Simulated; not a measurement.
# Se as a substitutional atom in several crystals

Calculated with a plane-wave PAW code (scalar-relativistic, PAW set soft_2), not measured. Atoms are relaxed in small periodic supercells at the host's cell. Formation energies are those of the neutral defect, with atoms from and to the elements' standard states and no corrections; they are left out where an element with a U changes, an open 4f shell is known to end too high at times, atoms moved far or the cell holds a carrier in a band. Distances are those to the atoms of the nearest element, out to 1.25 times the shortest (mean and range); atoms of other elements can lie among them. They are left out where the atom moved off its site or the cell is too small to hold the shell. Moments under 0.05 μB aren't shown.

| host | gap of the host (eV) | method | host atoms | formation energy (eV) | nearest element, host → defect (Å) |
| --- | --- | --- | --- | --- | --- |
| Al2O3 (group 167), on O | 6.0 | PBEsol | 40 | 9.38 | 4 Al: 1.92 (1.86 to 1.97) → 2.17 (2.13 to 2.22) |
| Al2O3 (group 167), on O | 5.9 | PBE | 40 | 9.18 | 4 Al: 1.93 (1.87 to 1.99) → 2.19 (2.14 to 2.23) |
| HfSiO4 (group 141), on O | 5.4 | PBEsol | 36 | 7.77 | 1 Si: 1.63 → 2.07 |
| HfSiO4 (group 141), on O | 5.3 | PBE | 36 | 7.65 | 1 Si: 1.64 → 2.08 |
| ZrSiO4 (group 141), on O | 4.7 | PBEsol | 36 | 7.52 | 1 Si: 1.63 → 2.08 |
| MgO (group 225), on O | 4.6 | PBEsol | 32 | 7.52 | 6 Mg: 2.11 → 2.30 |
| ZrSiO4 (group 141), on O | 4.6 | PBE | 36 | 7.41 | 1 Si: 1.64 → 2.08 |
| MgO (group 225), on O | 4.5 | PBE | 32 | ? | ? |

Fill in the withheld row.

formation energy (eV): 7.29; nearest element, host → defect (Å): 6 Mg: 2.13 → 2.32.

Among the PBEsol rows the formation energy rises in the order MgO (group 225), on O (7.52), ZrSiO4 (group 141), on O (7.52), HfSiO4 (group 141), on O (7.77), Al2O3 (group 167), on O (9.38).

Caveats: atoms kept the symmetry of the start, so a distorted state could lie lower; small cells.

Cost: 33 of the runs behind this (inputs of 2 to 40 atoms) took 0.51 to 64 s of wall time each (median 7 s), on 8 threads of Arm Neoverse V1 or Arm Neoverse V2. Of these: PBEsol single point (4 runs, 32 to 40 atoms), 1.4 to 3.5 s each; PBE cell relaxation (5 runs, 2 to 12 atoms), 1.4 to 23 s each; PBEsol cell relaxation (4 runs, 2 to 12 atoms), 1.4 to 24 s each; PBE relaxation (4 runs, 32 to 40 atoms), 6.5 to 58 s each. The times give a sense of scale, and aren't a controlled comparison. The machines were shared, so the times are rough. The program was a development build.
